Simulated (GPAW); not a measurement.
Crystal: MnAu.

```xyz
4
Lattice="6.4155 0.0000 0.0000 0.0000 3.2078 0.0000 0.0000 0.0000 3.2078" Properties=species:S:1:pos:R:3 pbc="T T T"
Au    0.0000    0.0000    0.0000
Au    3.2078    0.0000    0.0000
Mn    1.6039    1.6039    1.6039
Mn    4.8116    1.6039    1.6039
```

The cell comes from a database or a generator and needn't be the stable form of this composition.

Base run:

- Program: GPAW 26.7.0
- Functional: PBEsol
- Potentials or basis: PAW data sets generated in the run's folder for this functional
- Cutoff: 600 eV
- Basis: pw
- k mesh: 4 × 8 × 8
- Occupations: fermi-dirac, width 0.05 eV
- Spin: no spin polarisation

Its results: band gap on the k mesh none (metal or under the smearing width); pressure -23.4 GPa.

Task: The run is repeated on the same cell with these changes: spin from no spin polarisation to collinear spin, ferromagnetic start. What comes out?

Result: Band gap on the k mesh none (metal or under the smearing width); pressure -5.2 GPa; net moment 8.05 μB per cell; site moments Au +0.06; Mn +3.75 μB.

Caveats: with these Cu and Au data sets, volumes or pressures lay over 1.5 % or 2 GPa off other programs in two to four cells of ten.

Timing: of two timed runs behind this (PBEsol single point; inputs of 4 atoms), the shorter took 59 s of wall time and the longer 1.7 min, on one thread of Intel Xeon 6975P-C (Granite Rapids). The hosts were shared, so the times are rough.
